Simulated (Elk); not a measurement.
Core levels of PrZn

```yaml
crystal:
  lattice:
    - [3.70290, 0.00000, 0.00000]
    - [0.00000, 3.70290, 0.00000]
    - [0.00000, 0.00000, 3.70290]
  atoms:
    - { symbol: Pr, position: [0.00000, 0.00000, 0.00000] }
    - { symbol: Zn, position: [0.50000, 0.50000, 0.50000] }
```

Atoms are numbered in the order listed.

Structure from Materials Project entry mp-460 (possibly hypothetical), not relaxed further.

Semilocal functionals without a Hubbard term describe localised f shells poorly; where the shell is localised, the real material differs.

Runs of this kind can end on a higher state of the open shell or of the magnetic order, so this needn't be the ground state of the method.

Method: Elk 11.2.3 with local patches, DFT, PBE, all-electron APW+lo, Dirac cores, scalar-relativistic bands.

Numerical set-up: a Γ-centred 9×9×9 k mesh, Fermi–Dirac smearing of 0.0272 eV, R·Kmax = 8 on the mean sphere radius, lmax = 10, spin-polarised from start moments Pr1 up, ending with a cell moment of 2.79 μB; no run of a second program bears this one out, and levels, gaps and moments can depend on Elk's basis and start.

Levels are Kohn–Sham eigenvalues in eV below the Fermi level. Cores are solved by the Dirac equation on point nuclei, without Breit or QED terms; the bands are scalar-relativistic. These are initial-state values: measured binding energies are usually larger (except deep s levels of the heaviest atoms), while splittings and shifts carry over better.

Zn2 (sphere radius 2.40 bohr, 28.90 e inside): 1s 9520.1, 2s 1154.77, 2p1/2 1016.55, 2p3/2 992.67, 3s 125.88

Q: List the core levels of Pr1.

A: 1s 41778.6, 2s 6717.3, 2p1/2 6348.1, 2p3/2 5865.8, 3s 1449.02, 3p1/2 1292.07, 3p3/2 1196.54, 3d3/2 922.84, 3d5/2 902.25, 4s 287.27, 4p1/2 228.48, 4p3/2 207.83, 4d3/2 111.28, 4d5/2 107.64.

Q: What are the spin–orbit splittings of the core shells of Zn2?

A: 2p 23.9 eV.

The Elk run behind this (2 atoms in its input) took 4.1 min on one thread (processor not recorded).
